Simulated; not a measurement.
# TiPd (P4/mmm): notebook

Runs on TiPd. Level: LDA. Tasks: single point, equation of state.

Everything below comes from runs of the program. Logs are shortened: lines on timing, memory, paths and dates and some standing lists are left out, and cuts for length are marked.

## (1) The crystal as given

Symmetry: P4/mmm, No. 123, tetragonal system. Conventional cell: a = 2.815 Å, b = 2.815 Å, c = 3.866 Å, α = 90.00°, β = 90.00°, γ = 90.00°. Pd (site symmetry 4/mmm) is surrounded by 8 Ti at 2.77 Å and 4 Pd at 2.81 Å. Ti (site symmetry 4/mmm) has 8 Pd at 2.77 Å and 4 Ti at 2.81 Å as nearest neighbours.

The cell comes from a database or a generator and needn't be the stable form of this composition.

## (2) Single point, LDA, 14.39 Å³/atom (volume scaled by 0.94)

input.yaml reads:

```yaml
crystal:
  lattice:
    - [2.7572498757, 0.0, 0.0]
    - [0.0, 2.7572498757, 0.0]
    - [0.0, 0.0, 3.7868489491]
  atoms:
    - { symbol: Pd, position: [0.5, 0.5, 0.5] }
    - { symbol: Ti, position: [0.0, 0.0, 0.0] }
hamiltonian:
  xc: lda
  pseudopotentials: { kind: paw }
kpoints:
  mp_grid: { grid: [9, 9, 7] }
scf:
  occupations: { method: fermi_dirac, width: 0.05 }
output:
  forces: true
  stress: true
  eigenvalues: true
  write_density: true
  write_potential: true
  elf: true
  volumetric_format: npy
```

Potentials or basis: built-in PAW.

Command:

```bash
$ dft run input.yaml --threads 2 --pin off --max-ram 5632MiB --backend cpu --events-out ev --progress --plain --runs-dir out
```

The program printed:

```text
Warning: RAYON_NUM_THREADS=2 ignored (pool sized by the plan → 2); use --threads N
Engine: dft, x86_64-unknown-linux-gnu
Pseudopotentials: kind: paw
Pseudopotential: Pd, paw, valence charge 18, recommended cutoff 420 eV (normal), Pd.paw
Pseudopotential: Ti, paw, valence charge 12, recommended cutoff 420 eV (normal), Ti.paw
Functional definition: SPW92
  exchange = slater_x
  correlation = pw_c
Crystal: 2 atoms, lattice volume = 28.789 Å³
Basis set: ecut = 420 eV, 561 PW (Γ)
Bands: 19, of which v1, the nominal top of the filled ones, is band 15 counted from 1 (14 counted from 0)
Symmetry: 16 space group operations
Space group: P4/mmm (ITA 123), of the structure as read, at distance tolerance 3.1e-5 Å
k-points: 60 of 567
Non-local potential: Pd, projectors of the file, l = 0: 2, l = 1: 2, l = 2: 2, l = 3: 1
Non-local potential: Ti, projectors of the file, l = 0: 3, l = 1: 2, l = 2: 3, l = 3: 1
PAW form: soft (Blöchl's): semilocal exchange-correlation on the pseudo side does not see the compensation charge
PAW frozen core: Pd, regenerated for the run's functional, and the local potential with it (the file was generated under x = pbe(κ = 0.804, μ = 0.2195149727645171), c = pbe(β = 0.06672455060314922))
PAW frozen core: Ti, regenerated for the run's functional, and the local potential with it (the file was generated under x = pbe(κ = 0.804, μ = 0.2195149727645171), c = pbe(β = 0.06672455060314922))
PAW one-centre angular grid: Pd, 590 points (default); XC on 64 Gauss nodes
PAW one-centre angular grid: Ti, 590 points (default); XC on 64 Gauss nodes
Initial density: superposition of atomic densities (neutral atoms: chi_scale 0, normalization atom), corrected by the library's trained network
Initial wavefunctions: pseudopotential atomic-orbital guess
Functional: x = slater, c = lda
SCF iter   1: F=—  HF=-9296.093507 eV  |F-HF|=—  |Δ(HF+E_count)|=         —  Δρ=1.08e-2  dr2=3.18e-2  ethr=1.77e-3  ⟨swp⟩=5.2  Hψ=4653  notcnv=0
preconditioner: auto → none  [metal: Δε(μ)=0.013 eV  Ē_g=5.248 eV  σ=0.050 eV  W_gap=0.06  n_scr=6 (ndim 8)  ℏωp=25.9 eV  f_vac=0.000  D(μ)=1.97/eV (n_scr^D=20)  sad-step TF]
SCF iter   2: F=—  HF=-9296.088873 eV  |F-HF|=—  |Δ(HF+E_count)|=   4.63e-3  Δρ=4.77e-3  dr2=6.64e-3  ethr=1.06e-4  ⟨swp⟩=2.0  Hψ=1845  notcnv=0  defer=1
SCF iter   3: F=—  HF=-9296.087262 eV  |F-HF|=—  |Δ(HF+E_count)|=   1.61e-3  Δρ=8.40e-4  dr2=2.47e-4  ethr=2.21e-5  ⟨swp⟩=2.0  Hψ=1501  notcnv=0  defer=1
SCF iter   4: F=—  HF=-9296.087223 eV  |F-HF|=—  |Δ(HF+E_count)|=   3.89e-5  Δρ=1.65e-4  dr2=8.18e-6  ethr=8.22e-7  ⟨swp⟩=2.5  Hψ=1685  notcnv=0  defer=1
SCF iter   5: F=—  HF=-9296.087226 eV  |F-HF|=—  |Δ(HF+E_count)|=   2.99e-6  Δρ=3.27e-5  dr2=9.85e-8  ethr=2.73e-8  ⟨swp⟩=2.0  Hψ=1558  notcnv=0  defer=1
SCF iter   6: F=-9296.087227 eV  HF=-9296.087227 eV  |F-HF|=2.31e-9  |Δ(HF+E_count)|=   1.41e-7  Δρ=5.48e-6  dr2=6.32e-9  ethr=3.28e-10  ⟨swp⟩=5.0  Hψ=6353  notcnv=0
SCF 1 converged in 6 iterations: F = -9296.087227 eV  dr2 = 6.32e-9
SCF converged after 6 iterations
Free energy (F): -9296.087227 eV
Harris-Foulkes:  -9296.087227 eV  (|F-HF|=2.31e-9)
Internal energy: -9296.070525 eV  (E = F + TS)
E sigma→0 (E₀):  -9296.078876 eV
Entropy (-TS):   -0.016701 eV (-8.351 meV/atom)
Fermi energy:    18.732806 eV
--- Per-component energies (eV) ---
  E_band       = -270.827892
  E_kinetic    = 789.954712
  E_local      = -2560.319236  (includes V_loc(G=0)·N_el)
  E_nonlocal   = 232.359093
  E_hartree    = 1053.219197
  E_xc         = -267.031067
  E_vxc        = -336.477923  (∫ρ·V_xc dr)
  E_paw        = -4621.003884  (= ΣΔE_a)
  E_vpaw       = -502.778236  (= ΣTr[D̂ρ^β])
  E_aug_tail   = 0.000321  (compensation charges beyond the density's cutoff)
  E_ewald      = -3924.256344
  E_core_change = 1.006684  (= ΣΔE_core)
  E_smearing   = -0.016701  (= −TS)
  E_closure    = 0.000000  (closes the sum)
  Σ components = -9296.087227   (vs F -9296.087227, Δ=0.00e0)
--- Forces (eV/Å), atoms counted from 1 ---
  atom   1  Pd     0.00000000     0.00000000     0.00000000
  atom   2  Ti     0.00000000    -0.00000000     0.00000000
  max |Σ_I F_I| component: 6.31e-30 eV/Å
--- Stress (GPa, compression-positive) ---
        1.524605       0.000000       0.000000
        0.000000       1.524605       0.000000
        0.000000       0.000000       1.633706
  P = ⅓ Tr σ = 1.5610 GPa (15.610 kbar)
--- Band table (eV; the first three rows and the last of 60) ---
  k-point 0: bands = ["-66.3999", "-37.5897", "-32.2336", "-32.0361", "-32.0361", "-14.2148", "-13.8142", "-13.8142", "11.1450", "12.9923", "13.1418", "15.6438", "15.6438", "16.8270", "18.2083", "19.4359", "21.6978", "21.6978", "21.9678"]
  k-point 1: bands = ["-66.3998", "-37.5907", "-32.2321", "-32.0360", "-32.0360", "-14.2241", "-13.8148", "-13.8148", "11.3975", "13.1253", "13.1975", "15.6980", "15.6980", "16.8408", "18.0826", "19.1007", "21.3692", "21.4619", "21.4619"]
  k-point 2: bands = ["-66.3997", "-37.5930", "-32.2288", "-32.0357", "-32.0357", "-14.2448", "-13.8161", "-13.8161", "12.0574", "13.3316", "13.5167", "15.8295", "15.8295", "16.8723", "17.7960", "17.9360", "20.3601", "20.9647", "20.9647"]
  k-point 59: bands = ["-66.3647", "-37.4362", "-32.2246", "-32.2242", "-32.1943", "-14.3229", "-14.3218", "-14.1180", "13.4054", "14.2041", "14.2525", "15.6548", "16.9365", "17.1131", "17.5447", "18.3648", "20.9129", "22.6147", "25.8906"]
```

rho_z.tsv:

```text
# z_ang	rho[e/angstrom^3]
# format = dft-planar-average/11
# lattice	2.757249876	0.000000000	0.000000000
# lattice	0.000000000	2.757249876	0.000000000
# lattice	0.000000000	0.000000000	3.786848949
# sites	2
# site	46	1.378624938	1.378624938	1.893424475
# site	22	0.000000000	0.000000000	0.000000000
0.000000	1.487104e0
0.140254	1.409409e0
0.280507	1.187930e0
0.420761	8.783850e-1
0.561015	5.853505e-1
0.701268	3.974593e-1
[... 19 lines left out ...]
3.506342	1.187930e0
3.646595	1.409409e0
```

It took 6.7 s on 2 threads of Intel Xeon at 2.50GHz (Skylake/Cascade Lake), shared host; peak memory 0.34 GiB.

What came out:

```
Free energy            : -9296.0872 eV
Pressure               : 1.6 GPa
Band gap on the k mesh : none (metal or under the smearing width)
```

Caveat: the PAW data sets come from PBE, with cores solved anew for the run's functional, which leaves a small shift of forces and pressure.

## (3) Single point, LDA, 14.70 Å³/atom (volume scaled by 0.96)

input.yaml reads:

```yaml
crystal:
  lattice:
    - [2.7766677681, 0.0, 0.0]
    - [0.0, 2.7766677681, 0.0]
    - [0.0, 0.0, 3.8135177781]
  atoms:
    - { symbol: Pd, position: [0.5, 0.5, 0.5] }
    - { symbol: Ti, position: [0.0, 0.0, 0.0] }
hamiltonian:
  xc: lda
  pseudopotentials: { kind: paw }
kpoints:
  mp_grid: { grid: [9, 9, 7] }
scf:
  occupations: { method: fermi_dirac, width: 0.05 }
output:
  forces: true
  stress: true
  eigenvalues: true
```

Potentials or basis: built-in PAW.

Command:

```bash
$ dft run input.yaml --threads 2 --pin off --max-ram 5632MiB --backend cpu --events-out ev --progress --plain --runs-dir out
```

Wall time 5.5 s (2 threads of Intel Xeon at 2.50GHz (Skylake/Cascade Lake), shared host); peak memory 0.34 GiB.

It converged, with:

```yaml
Free_energy: -9296.0854 eV
Pressure: -2.4 GPa
Band_gap_on_the_k_mesh: none (metal or under the smearing width)
```

Caveat: the PAW data sets come from PBE, with cores solved anew for the run's functional, which leaves a small shift of forces and pressure.

## (4) Single point, LDA, 15.01 Å³/atom (volume scaled by 0.98)

input.yaml: that of step 3 with these lines changed.

```diff
@@ -2,5 +2,5 @@
   lattice:
-    - [2.7766677681, 0.0, 0.0]
-    - [0.0, 2.7766677681, 0.0]
-    - [0.0, 0.0, 3.8135177781]
+    - [2.7958178061, 0.0, 0.0]
+    - [0.0, 2.7958178061, 0.0]
+    - [0.0, 0.0, 3.8398187318]
   atoms:
```

Command:

```bash
$ dft run input.yaml --threads 2 --pin off --max-ram 5632MiB --backend cpu --events-out ev --progress --plain --runs-dir out
```

Wall time 6.6 s (2 threads of Intel Xeon at 2.50GHz (Skylake/Cascade Lake), shared host); peak memory 0.34 GiB.

It converged, with:

```
Free energy            : -9296.0693 eV
Pressure               : -5.9 GPa
Band gap on the k mesh : none (metal or under the smearing width)
```

Caveat: the PAW data sets come from PBE, with cores solved anew for the run's functional, which leaves a small shift of forces and pressure.

## (5) Single point, LDA, 15.31 Å³/atom

input.yaml: that of step 4 with these lines changed.

```diff
@@ -2,5 +2,5 @@
   lattice:
-    - [2.7958178061, 0.0, 0.0]
-    - [0.0, 2.7958178061, 0.0]
-    - [0.0, 0.0, 3.8398187318]
+    - [2.81470904, 0.0, 0.0]
+    - [0.0, 2.81470904, 0.0]
+    - [0.0, 0.0, 3.86576424]
   atoms:
```

Command:

```bash
$ dft run input.yaml --threads 2 --pin off --max-ram 5632MiB --backend cpu --events-out ev --progress --plain --runs-dir out
```

Run time: 7.5 s. Hardware: 2 threads of Intel Xeon at 2.50GHz (Skylake/Cascade Lake), shared host; peak memory 0.34 GiB.

It converged, with:

| Item | Value |
| --- | --- |
| Free energy | -9296.0405 eV |
| Pressure | -9.1 GPa |
| Band gap on the k mesh | none (metal or under the smearing width) |

Caveat: the PAW data sets come from PBE, with cores solved anew for the run's functional, which leaves a small shift of forces and pressure.

## (6) Single point, LDA, 15.62 Å³/atom (volume scaled by 1.02)

input.yaml: that of step 5 with these lines changed.

```diff
@@ -2,5 +2,5 @@
   lattice:
-    - [2.81470904, 0.0, 0.0]
-    - [0.0, 2.81470904, 0.0]
-    - [0.0, 0.0, 3.86576424]
+    - [2.8333500405, 0.0, 0.0]
+    - [0.0, 2.8333500405, 0.0]
+    - [0.0, 0.0, 3.8913660738]
   atoms:
```

Potentials or basis: built-in PAW.

Command:

```bash
$ dft run input.yaml --threads 2 --pin off --max-ram 5632MiB --backend cpu --events-out ev --progress --plain --runs-dir out
```

It took 8.1 s on 2 threads of Intel Xeon at 2.50GHz (Skylake/Cascade Lake), shared host; peak memory 0.34 GiB.

Results (log left out):

- Free energy: -9296.0003 eV
- Pressure: -11.9 GPa
- Band gap on the k mesh: none (metal or under the smearing width)

Caveat: the PAW data sets come from PBE, with cores solved anew for the run's functional, which leaves a small shift of forces and pressure.

## (7) Single point, LDA, 15.93 Å³/atom (volume scaled by 1.04)

input.yaml: that of step 6 with these lines changed.

```diff
@@ -2,5 +2,5 @@
   lattice:
-    - [2.8333500405, 0.0, 0.0]
-    - [0.0, 2.8333500405, 0.0]
-    - [0.0, 0.0, 3.8913660738]
+    - [2.8517489329, 0.0, 0.0]
+    - [0.0, 2.8517489329, 0.0]
+    - [0.0, 0.0, 3.9166353927]
   atoms:
@@ -19 +19,5 @@
   eigenvalues: true
+  write_density: true
+  write_potential: true
+  elf: true
+  volumetric_format: npy
```

Command:

```bash
$ dft run input.yaml --threads 2 --pin off --max-ram 5632MiB --backend cpu --events-out ev --progress --plain --runs-dir out
```

Run time: 11 s. Hardware: 2 threads of Intel Xeon at 2.50GHz (Skylake/Cascade Lake), shared host; peak memory 0.34 GiB.

Results (log left out):

```yaml
Free_energy: -9295.9500 eV
Pressure: -14.4 GPa
Band_gap_on_the_k_mesh: none (metal or under the smearing width)
```

Caveat: the PAW data sets come from PBE, with cores solved anew for the run's functional, which leaves a small shift of forces and pressure.

## (8) Single point, LDA, 16.23 Å³/atom (volume scaled by 1.06)

input.yaml reads:

```yaml
crystal:
  lattice:
    - [2.8699134286, 0.0, 0.0]
    - [0.0, 2.8699134286, 0.0]
    - [0.0, 0.0, 3.9415827876]
  atoms:
    - { symbol: Pd, position: [0.5, 0.5, 0.5] }
    - { symbol: Ti, position: [0.0, 0.0, 0.0] }
hamiltonian:
  xc: lda
  pseudopotentials: { kind: paw }
kpoints:
  mp_grid: { grid: [9, 9, 7] }
scf:
  occupations: { method: fermi_dirac, width: 0.05 }
output:
  forces: true
  stress: true
  eigenvalues: true
```

Command:

```bash
$ dft run input.yaml --threads 2 --pin off --max-ram 5632MiB --backend cpu --events-out ev --progress --plain --runs-dir out
```

Wall time 8.9 s (2 threads of Intel Xeon at 2.50GHz (Skylake/Cascade Lake), shared host); peak memory 0.34 GiB.

Results (log left out):

```yaml
Free_energy: -9295.8908 eV
Pressure: -16.6 GPa
Band_gap_on_the_k_mesh: none (metal or under the smearing width)
```

Caveat: the PAW data sets come from PBE, with cores solved anew for the run's functional, which leaves a small shift of forces and pressure.

## (9) Equation of state, LDA

Potentials or basis: built-in PAW.

No new run: the results of the series are fitted here.

What came out:

```
Equilibrium volume                        : 14.51 Å³/atom
Bulk modulus at fixed shape and positions : 191 GPa
Pressure derivative of the bulk modulus   : 4.6
```

Energy against volume, from the lowest point:
| volume (Å³/atom) | energy (meV/atom) |
| --- | --- |
| 14.395 | 0.00 |
| 14.701 | 0.89 |
| 15.007 | 8.95 |
| 15.313 | 23.38 |
| 15.620 | 43.48 |
| 15.926 | 68.62 |
| 16.232 | 98.22 |

Caveat: the cell was scaled at fixed shape and fractional positions, which overstates the stiffness of a crystal with free parameters, most of all of layers and chains.
